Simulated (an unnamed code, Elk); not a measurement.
**YSe: Kohn–Sham core eigenvalues**

```
Y Se
1.0
     0.00000    2.87500    2.87500
     2.87500    0.00000    2.87500
     2.87500    2.87500    0.00000
Y Se
1 1
Direct
  0.00000 0.00000 0.00000
  0.50000 0.50000 0.50000
```

Atoms are numbered in the order listed.

Conventional cell: a = 5.750 Å, b = 5.750 Å, c = 5.750 Å, α = 90.00°, β = 90.00°, γ = 90.00°. Y (atom 1) has 6 Se at 2.88 Å as nearest neighbours. Around Se (atom 2) lie 6 Y at 2.88 Å.

The cell is COD entry 1527462, as deposited and not checked against the literature; nothing was relaxed.

Spin polarisation is left out, and whether a magnetic state lies lower isn't shown here.

The calculation used DFT, PBE, all-electron APW+lo, Dirac cores, scalar-relativistic bands in Elk 11.2.3 with local patches.

Numerical set-up: a Γ-centred 8×8×8 k mesh, Fermi–Dirac smearing of 0.0136 eV, R·Kmax = 8 on the mean sphere radius, lmax = 10, no spin polarisation; the unnamed code's LAPW agrees with Elk's plain run of this crystal in finding no gap (where the two part, Elk's levels and gaps are left out).

Levels are Kohn–Sham eigenvalues in eV below the Fermi level. Cores are solved by the Dirac equation on point nuclei, without Breit or QED terms; the bands are scalar-relativistic. These are initial-state values: measured binding energies are usually larger (except deep s levels of the heaviest atoms), while splittings and shifts carry over better.

Y1 (sphere radius 2.60 bohr, 36.85 e inside): 1s 16856.1, 2s 2305.8, 2p1/2 2104.4, 2p3/2 2027.6, 3s 364.40, 3p1/2 290.32, 3p3/2 278.32, 3d3/2 148.01, 3d5/2 145.87
Se2 (sphere radius 2.40 bohr, 32.66 e inside): 1s 12496.9, 2s 1602.33, 2p1/2 1436.99, 2p3/2 1395.22, 3s 209.30, 3p1/2 152.77, 3p3/2 146.90

Q: What are the spin–orbit splittings of the core shells of Y1?

A: 2p 76.8 eV, 3p 12.0 eV, 3d 2.1 eV.

Shifts from these values (positive: deeper below the Fermi level) under changes of the run:

```json
{"change": "volume scaled by 0.97", "Y1 1s (eV)": "-0.14", "Y1 3d5/2 (eV)": "-0.13", "Se2 1s (eV)": "-0.01", "Se2 3p3/2 (eV)": "+0.01"}
{"change": "functional PBEsol", "Y1 1s (eV)": "-11.49", "Y1 3d5/2 (eV)": "-0.09", "Se2 1s (eV)": "?", "Se2 3p3/2 (eV)": "-0.24"}
{"change": "functional AM05", "Y1 1s (eV)": "-23.49", "Y1 3d5/2 (eV)": "?", "Se2 1s (eV)": "-19.90", "Se2 3p3/2 (eV)": "-0.33"}
{"change": "volume scaled by 1.03", "Y1 1s (eV)": "+0.13", "Y1 3d5/2 (eV)": "+0.13", "Se2 1s (eV)": "+0.01", "Se2 3p3/2 (eV)": "-0.01"}
{"change": "volume scaled by 1.06", "Y1 1s (eV)": "+0.26", "Y1 3d5/2 (eV)": "+0.25", "Se2 1s (eV)": "+0.01", "Se2 3p3/2 (eV)": "-0.02"}
{"change": "volume scaled by 0.9405", "Y1 1s (eV)": "-0.29", "Y1 3d5/2 (eV)": "-0.27", "Se2 1s (eV)": "-0.02", "Se2 3p3/2 (eV)": "+0.01"}
```

Q: What belongs in the row "functional AM05", column "Y1 3d5/2 (eV)"?

A: +0.01.

Q: Give the missing entry: row "functional PBEsol", column "Se2 1s (eV)".

A: -9.79.

Wall-clock times with 2 atoms in the input: unnamed code, 13 s, on one thread of Intel Xeon 6975P-C (Granite Rapids), where recorded. The times give a sense of scale. Some hosts were shared with other jobs. The unnamed code was a development build.
